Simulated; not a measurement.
## GaP with indium replacing Ga: Gradients around a point defect

Defect: indium replacing Ga, neutral cell, 54 atoms; a supercell of GaP (zinc blende type, F-43m) built from a structure deposited in the COD, with the ions relaxed around the defect (PBE).

Space group F-43m (No. 216); a = 16.3515 Å.

| site | Wyckoff | site symmetry | x | y | z |
| --- | --- | --- | --- | --- | --- |
| In | 4a | -43m | 0.0000 | 0.0000 | 0.0000 |
| Ga2 | 48h | ..m | 0.1677 | 0.0001 | 0.1677 |
| Ga5 | 16e | .3m | 0.3334 | 0.8334 | 0.1666 |
| Ga9 | 16e | .3m | 0.6666 | 0.6666 | 0.3334 |
| Ga15 | 24f | 2.mm | 0.5000 | 0.6667 | 0.5000 |
| P28 | 16e | .3m | 0.0879 | 0.9121 | 0.0879 |
| P29 | 24g | 2.mm | 0.2500 | 0.9165 | 0.2500 |
| P33 | 48h | ..m | 0.5833 | 0.7500 | 0.4167 |
| P41 | 16e | .3m | 0.4167 | 0.5833 | 0.4167 |
| P54 | 4c | -43m | 0.7500 | 0.2500 | 0.7500 |

One atom of each set is listed; the run and its k-mesh use a cell of 54 atoms with edges of 11.56, 11.56, 11.56 Å.

Level of theory: DFT, PBE, plane waves and PAW (field gradients read without the response of the frozen cores, which leaves them typically 4 to 6 % off), scalar-relativistic, 420 eV cutoff, Γ-centred 3×3×3 k-points, Fermi–Dirac smearing 0.01 eV.

Conventions: |V_zz| ≥ |V_yy| ≥ |V_xx|, η = (V_xx − V_yy)/V_zz, C_Q = eQV_zz/h.

Moments used: Q(115In) = 772.0 mb; Q(69Ga) = 171.0 mb. A dash for C_Q marks nuclei without such a moment.

(1) What gradients do the nuclei at and around the defect feel?

Answers

(1) The run is not spin-polarised.

```json
{"site": "In", "atoms alike": "1", "distance (Å)": "0.00", "V_zz (10²¹ V/m²)": "0.00", "η": "–", "C_Q (MHz)": "0"}
{"site": "P28", "atoms alike": "4", "distance (Å)": "2.49", "V_zz (10²¹ V/m²)": "-0.81", "η": "0.00", "C_Q (MHz)": "–"}
{"site": "Ga2", "atoms alike": "12", "distance (Å)": "3.88", "V_zz (10²¹ V/m²)": "0.59", "η": "0.71", "C_Q (MHz)": "2.43"}
{"site": "P33", "atoms alike": "12", "distance (Å)": "4.52", "V_zz (10²¹ V/m²)": "-0.031", "η": "0.93", "C_Q (MHz)": "–"}
{"site": "Ga15", "atoms alike": "6", "distance (Å)": "5.45", "V_zz (10²¹ V/m²)": "-0.014", "η": "0.11", "C_Q (MHz)": "-0.058"}
{"site": "P29", "atoms alike": "6", "distance (Å)": "5.94", "V_zz (10²¹ V/m²)": "-0.67", "η": "0.10", "C_Q (MHz)": "–"}
{"site": "Ga5", "atoms alike": "4", "distance (Å)": "6.68", "V_zz (10²¹ V/m²)": "-0.041", "η": "0.00", "C_Q (MHz)": "-0.168"}
{"site": "P41", "atoms alike": "4", "distance (Å)": "7.08", "V_zz (10²¹ V/m²)": "-0.008", "η": "0.00", "C_Q (MHz)": "–"}
```

The nearest sites are listed, then the nearest (where missing) and the farthest of each element: 8 of 10 sites, with |V_zz| up to 0.042 on the others.

In the pure host every site is cubic and has no gradient, so all of these come from the defect and its images; values under about 0.05 can also be noise of the relaxation.

The impurity has 4 P at 2.49 Å.

The defect repeats with the cell of 54 atoms, so it feels its images. P29, Ga5 and P41 lie about as near to a second image as to the first, so V_zz and η there (zeros too) aren't those beside a lone defect. The relaxation keeps the site symmetry -43m of the start, so the impurity can't leave its site; a start off the site could end lower. Without spin–orbit coupling (the program notes it for In) the gradients can shift by some per cent, and by up to a factor of two, as the program warns.

The run behind this (54 atoms in its input) took 2.3 min (wall time) on 4 threads of Intel Xeon 6975P-C (Granite Rapids), with a peak memory of 6.4 GiB. The command was `dft run input.yaml --threads 4 --pin off --max-ram 8192MiB --backend cpu --events-out ev --progress --plain --runs-dir out`. The machine was shared, and the program was a development build.
